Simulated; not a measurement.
**Bi₂Pt: from λ and ω_log to T_c — the program, plane waves and PAW**

Space group P-3m1 (No. 164), 3 atoms in the cell of the first input below: a = 4.077 Å, b = 4.077 Å, c = 5.511 Å, α = 90.00°, β = 90.00°, γ = 120.00°.

The structure comes from the Materials Project database of computed cells (whether it is a measured phase wasn't checked), relaxed without spin–orbit coupling to zero pressure (pressure 0.0 GPa with this functional, without spin–orbit coupling). Functional: PBEsol.

Input:

```yaml
crystal:
  lattice:
    - [4.0765640612, 0.0, 0.0]
    - [-2.0382820306, 3.5304080371, 0.0]
    - [0.0, 0.0, 5.5114035125]
  atoms:
    - { symbol: Bi, position: [0.3333333333, 0.6666666667, 0.2612654096] }
    - { symbol: Bi, position: [0.6666666667, 0.3333333333, 0.7387345904] }
    - { symbol: Pt, position: [0.0, 0.0, 0.0] }
basis:
  ecutwfc: 420
  ecutrho_ratio: 4
kpoints:
  mp_grid: { grid: [10, 10, 6] }
hamiltonian:
  xc: pbesol
scf:
  occupations: { method: methfessel_paxton, width: 0.2 }
output: {}
phonons:
  supercell: [2, 2, 2]
  qpath:
    path:
      - [[0.0, 0.0, 0.0], [0.5, 0.0, 0.0], [0.33333333, 0.33333333, 0.0], [0.0, 0.0, 0.0], [0.0, 0.0, 0.5], [0.5, 0.0, 0.5], [0.33333333, 0.33333333, 0.5], [0.0, 0.0, 0.5]]
      - [[0.5, 0.0, 0.5], [0.5, 0.0, 0.0]]
      - [[0.33333333, 0.33333333, 0.5], [0.33333333, 0.33333333, 0.0]]
    npoints: 6
  electrical_resistivity: { mesh: [20, 20, 12], temperatures: [50, 100, 200, 300, 500] }
  superconductivity: { mesh: [20, 20, 12], eliashberg_equations: false }
```

```bash
dft run input.yaml --threads 8 --pin off --max-ram 15360MiB --backend cpu --events-out ev --progress --plain --runs-dir out
```

Time: 6.9 min on 8 threads of Arm Neoverse V1, on a shared host, peak memory 6.7 GiB.

On the finest mesh λ = 0.9420, ω_log = 5.600 meV, N(E_F) = 0.923 states per eV, spin and cell. λ by mesh: 20×20×12 0.942, 10×10×6 0.899, 5×5×3 0.837.

Q: What T_c does McMillan's formula in the Allen–Dynes form give for μ* = 0.10?

A: T_c = (ω_log/1.2) exp[−1.04(1+λ)/(λ − μ*(1+0.62λ))] = (64.99 K/1.2) × exp(−2.0197/0.7836) = 4.11 K. λ still moved by 5 % between the two finest meshes, so T_c isn't settled to the digits shown. By mesh, finest first, the same formula gives 4.11, 3.83, 3.43 K.

```tsv
μ*	McMillan (K)	Allen–Dynes with strong-coupling factors (K)
0.08	4.55	4.88
0.10	4.11	4.39
0.12	3.69	3.91
0.13	3.48	3.68
0.14	3.28	3.46
0.16	2.88	3.03
0.20	2.14	2.23
```

Caveats: no spin-orbit coupling, which matters for these elements; small supercell, couplings not converged in it; with so small a supercell and a typed μ*, T_c can miss a measured one by a factor of two or more; λ is not converged in the mesh, and T_c depends on it steeply.

The numbers describe a phonon-mediated superconductor of intermediate to fairly strong coupling, with its transition temperature held down by a low phonon energy scale. Heavy Bi and Pt atoms give low-frequency vibrations, and these act in two ways: soft modes raise λ for a given electronic coupling, while the small ω_log reduces the prefactor of T_c. Raising μ* from 0.08 to 0.20 lowers the McMillan value from 4.55 to 2.14 K, as stronger Coulomb repulsion offsets more of the attraction, but doesn't remove the predicted superconductivity.

The cell is the undistorted CdI₂-type arrangement, whereas the well-known trigonal PtBi₂ has distorted Bi layers and superconducts in bulk at considerably lower temperature. The values here therefore aren't a direct prediction for that phase. The distortion probably changes both the soft modes and the states at the Fermi level, so it could account for part of the difference. The integrated λ alone doesn't show whether Bi or Pt vibrations dominate the pairing.
